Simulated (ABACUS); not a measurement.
SrC2:

```
CELL_PARAMETERS angstrom
-2.05715 2.05715 3.38300
2.05715 -2.05715 3.38300
2.05715 2.05715 -3.38300
ATOMIC_POSITIONS crystal
Sr 0.00000 0.00000 0.00000
C 0.58800 0.58800 0.00000
C 0.41200 0.41200 0.00000
```

| Property | Result |
| --- | --- |
| Program | ABACUS 3.10.1 |
| Task | single point |
| Functional | PBE |
| Potentials or basis | PseudoDojo NC SR 0.4.1 PBE standard |
| Cutoff | 1116 eV |
| Density cutoff | 4463 eV |
| Basis | plane waves |
| k mesh | 9 × 9 × 9 |
| Occupations | fermi-dirac, width 0.05 eV |
| Spin | no spin polarisation |

On this cell: pressure 7.0 GPa; largest force 6.555 eV/Å; band gap on the k mesh 1.98 eV, indirect (least direct gap 2.73 eV).

The same run follows on a disturbed copy (atoms moved at random, drawn with an rms of 0.05 Å):

```
Sr C
1.0
    -2.05715    2.05715    3.38300
     2.05715   -2.05715    3.38300
     2.05715    2.05715   -3.38300
Sr C
1 2
Direct
  0.00045 0.99158 0.99842
  0.60007 0.59462 0.01643
  0.42656 0.42305 0.01858
```

What changes?

The energy moves by +42.4 meV/atom; pressure 8.9 GPa; largest force 8.541 eV/Å; band gap on the k mesh 2.04 eV, indirect (least direct gap 2.78 eV).

Forces in eV/Å, atoms in the order of the input:
```
Sr   0.110  0.069  0.124
C   -0.103 -0.036  8.417
C   -0.007 -0.033 -8.541
```

Stress tensor (GPa, compression positive):
```
-0.18  0.07 -0.29
 0.07 -0.17 -0.03
-0.29 -0.03 26.90
```

Caveats: an odd mesh through Γ misses points on the zone boundary, where band edges often lie; forces of over 1 eV/Å show positions far from the minimum, so gaps and moduli don't describe the material at rest (some runs).

Cost: of two timed runs behind this (PBE single point; inputs of 3 atoms), the shorter took 34 s of wall time and the longer 3 min, on 4 MPI ranks of Intel Xeon Platinum 8259CL (Skylake/Cascade Lake). Launch command: `OMP_NUM_THREADS=1 mpirun -np 4 abacus > log`. The hosts were shared with other jobs.
